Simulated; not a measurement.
A 4-atom cell of CuI (P-3m1) from a materials database, relaxed with r2SCAN+rVV10. Space group P-3m1 (No. 164), trigonal; conventional cell a = 4.095 Å, c = 7.210 Å, 26.17 Å³ an atom. Around Cu lie 4 I at 2.57–2.67 Å and 3 Cu at 2.72 Å; around I lie 4 Cu at 2.57–2.67 Å.

The axes x, y and z are those of this cell:
```xyz
4
Lattice="4.0948 0.0000 0.0000 -2.0474 3.5462 0.0000 0.0000 0.0000 7.2100" Properties=species:S:1:pos:R:3 pbc="T T T"
Cu    2.0474    1.1821    4.2730
Cu    0.0000    2.3641    2.9371
I     0.0000    2.3641    5.5120
I     2.0474    1.1821    1.6980
```

Unstrained: The PBE gap is direct at Γ: 1.659 eV. The r2SCAN gap is direct at Γ: 2.144 eV. HSE06 gives a direct gap of 2.944 eV at Γ. Meshes: PBE 12×12×4, r2SCAN 12×12×4, HSE06 6×6×4. Strains are changes of length per length. After each strain the atoms were relaxed again with r2SCAN+rVV10 within the symmetry that the strain leaves, so tilts or polar shifts that break it weren't tested; points keep the names that they have in the unstrained zone. The values are computed, spin-unpolarised, and not measurements.

(1) Apply uniaxial -5.15 % along y, other directions held. How far does the gap move, against the unstrained cell?

(2) Estimate what isotropic +4.51 % on every length does to the gap.

(3) For epitaxial -3.21 % in the xy plane, how far does the free direction move, and what happens to the gap?

(4) Estimate what uniaxial +2.17 % along x, other directions held does to the gap.

(5) Order the strained cells by their HSE06 gap, smallest first.
A. uniaxial +2.17 % along x, other directions held
B. epitaxial -3.21 % in the xy plane
C. isotropic +4.51 % on every length
D. uniaxial -5.15 % along y, other directions held

Answers

(1) PBE: the gap goes from 1.659 to 1.517 eV (-0.142 eV). r2SCAN: the gap goes from 2.144 to 1.987 eV (-0.157 eV). HSE06: the gap goes from 2.944 to 2.734 eV (-0.210 eV).

(2) PBE: the gap goes from 1.659 to 1.669 eV (+0.010 eV). r2SCAN: the gap goes from 2.144 to 2.135 eV (-0.009 eV). HSE06: the gap goes from 2.944 to 3.027 eV (+0.083 eV).

(3) The normal strain at zero normal stress is +1.60 %, 0.50 of the in-plane strain with the sign turned. PBE: the gap goes from 1.659 to 1.509 eV (-0.150 eV). r2SCAN: the gap goes from 2.144 to 1.961 eV (-0.183 eV). HSE06: the gap goes from 2.944 to 2.715 eV (-0.229 eV).

(4) PBE: the gap goes from 1.659 to 1.653 eV (-0.006 eV). r2SCAN: the gap goes from 2.144 to 2.141 eV (-0.003 eV). HSE06: the gap goes from 2.944 to 2.955 eV (+0.011 eV).

(5) B (2.72 eV), D (2.73 eV), A (2.95 eV), C (3.03 eV).

Spin-orbit coupling is left out, which matters wherever the heavy atoms make up the band edges.

The meshes of the hybrids are coarse, so their gaps aren't converged to the digits shown.

Wall times with 4 atoms in the input: PBE single point (5 runs), 5.3 to 13 s each; r2SCAN single point (5 runs), 13 to 31 s each; HSE06 single point (5 runs), 2 to 3.2 min each. They ran on 4 threads of Arm Neoverse V1. Launch command: `dft run input.yaml --threads 4 --pin off --max-ram 4608MiB --backend cpu --events-out ev --progress --plain --runs-dir out`. The times give a sense of scale, and aren't a controlled comparison. The hosts were shared, and the program was a development build.
